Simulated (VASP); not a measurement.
# HfN: X-ray absorption at a core edge

HfN, Fm-3m (no. 225), 54 atoms in the cell. PBE, X-ray absorption, initial state without a core hole; PAW potentials N_GW, Hf_sv_GW (PBE set).

Element with the hole: N; Shell: 1s; Excited electron: none; Cell repeated: 3 × 3 × 3.

## Input

INCAR:
```
SYSTEM = HfN
GGA = PE ; PREC = Normal
ENCUT = 450 ; EDIFF = 1E-5
LREAL = Auto ; LASPH = .True.
ALGO = Normal ; NELM = 120
LWAVE = .False. ; LCHARG = .False.
ISMEAR = 0 ; SIGMA = 0.1
ICORELEVEL = 1 ; CLNT = 1
CLN = 1 ; CLL = 0
CLZ = 1 ; CH_LSPEC = .True.
CH_SIGMA = 0.3 ; CH_NEDOS = 2000
CH_AMPLIFICATION = 540.0 ; NBANDS = 605
```

KPOINTS:
```
k-points
0
Gamma
  2 2 2
```

POSCAR:
```
HfN
1.0
    0.0000000000      6.7680000000      6.7680000000
    6.7680000000      0.0000000000      6.7680000000
    6.7680000000      6.7680000000      0.0000000000
N N Hf
1 26 27
Direct
    0.1666666667      0.1666666667      0.1666666667
    0.1666666667      0.1666666667      0.5000000000
    0.1666666667      0.1666666667      0.8333333333
    0.1666666667      0.5000000000      0.1666666667
    0.1666666667      0.5000000000      0.5000000000
    0.1666666667      0.5000000000      0.8333333333
    0.1666666667      0.8333333333      0.1666666667
    0.1666666667      0.8333333333      0.5000000000
    0.1666666667      0.8333333333      0.8333333333
    0.5000000000      0.1666666667      0.1666666667
    0.5000000000      0.1666666667      0.5000000000
    0.5000000000      0.1666666667      0.8333333333
    0.5000000000      0.5000000000      0.1666666667
    0.5000000000      0.5000000000      0.5000000000
    0.5000000000      0.5000000000      0.8333333333
    0.5000000000      0.8333333333      0.1666666667
    0.5000000000      0.8333333333      0.5000000000
    0.5000000000      0.8333333333      0.8333333333
    0.8333333333      0.1666666667      0.1666666667
    0.8333333333      0.1666666667      0.5000000000
    0.8333333333      0.1666666667      0.8333333333
    0.8333333333      0.5000000000      0.1666666667
    0.8333333333      0.5000000000      0.5000000000
    0.8333333333      0.5000000000      0.8333333333
    0.8333333333      0.8333333333      0.1666666667
    0.8333333333      0.8333333333      0.5000000000
    0.8333333333      0.8333333333      0.8333333333
    0.0000000000      0.0000000000      0.0000000000
    0.0000000000      0.0000000000      0.3333333333
    0.0000000000      0.0000000000      0.6666666667
    0.0000000000      0.3333333333      0.0000000000
    0.0000000000      0.3333333333      0.3333333333
    0.0000000000      0.3333333333      0.6666666667
    0.0000000000      0.6666666667      0.0000000000
    0.0000000000      0.6666666667      0.3333333333
    0.0000000000      0.6666666667      0.6666666667
    0.3333333333      0.0000000000      0.0000000000
    0.3333333333      0.0000000000      0.3333333333
    0.3333333333      0.0000000000      0.6666666667
    0.3333333333      0.3333333333      0.0000000000
    0.3333333333      0.3333333333      0.3333333333
    0.3333333333      0.3333333333      0.6666666667
    0.3333333333      0.6666666667      0.0000000000
    0.3333333333      0.6666666667      0.3333333333
    0.3333333333      0.6666666667      0.6666666667
    0.6666666667      0.0000000000      0.0000000000
    0.6666666667      0.0000000000      0.3333333333
    0.6666666667      0.0000000000      0.6666666667
    0.6666666667      0.3333333333      0.0000000000
    0.6666666667      0.3333333333      0.3333333333
    0.6666666667      0.3333333333      0.6666666667
    0.6666666667      0.6666666667      0.0000000000
    0.6666666667      0.6666666667      0.3333333333
    0.6666666667      0.6666666667      0.6666666667
```

Commands:
```
cat potpaw_PBE.64/N_GW/POTCAR potpaw_PBE.64/N_GW/POTCAR potpaw_PBE.64/Hf_sv_GW/POTCAR > POTCAR
mpirun -np 4 vasp_std > vasp.out
```

## Result

- Onset on the program's own scale (eV): 397.2
- Main peak above the onset (eV): 8.6

Peaks of the broadened spectrum:

| Above the onset (eV) | Height relative to the largest peak |
|---|---|
| 1.1 | 0.43 |
| 3.5 | 0.76 |
| 8.6 | 1.00 |
| 10.2 | 0.79 |
| 15.3 | 0.35 |

Spectrum, largest value 1:

| Energy from the onset (eV) | Intensity |
|---|---|
| -3 | 0.00 |
| -2 | 0.00 |
| -1 | 0.02 |
| 0 | 0.21 |
| 1 | 0.43 |
| 2 | 0.37 |
| 3 | 0.70 |
| 4 | 0.69 |
| 5 | 0.49 |
| 6 | 0.46 |
| 7 | 0.57 |
| 8 | 0.85 |
| 9 | 0.95 |
| 10 | 0.78 |
| 11 | 0.64 |
| 12 | 0.28 |
| 13 | 0.22 |
| 14 | 0.25 |
| 15 | 0.34 |
| 16 | 0.28 |
| 17 | 0.06 |
| 18 | 0.02 |
| 19 | 0.08 |
| 20 | 0.20 |

The onset is where the spectrum, broadened by 0.6 eV, first reaches half the height of its first peak; its absolute energy rests on the level of a frozen core, so only differences between like runs count.

VASP 6.6.1 took 709 s on 4 cores (Intel Xeon Platinum 8259CL @ 2.50GHz (Skylake/Cascade Lake)), a shared host.
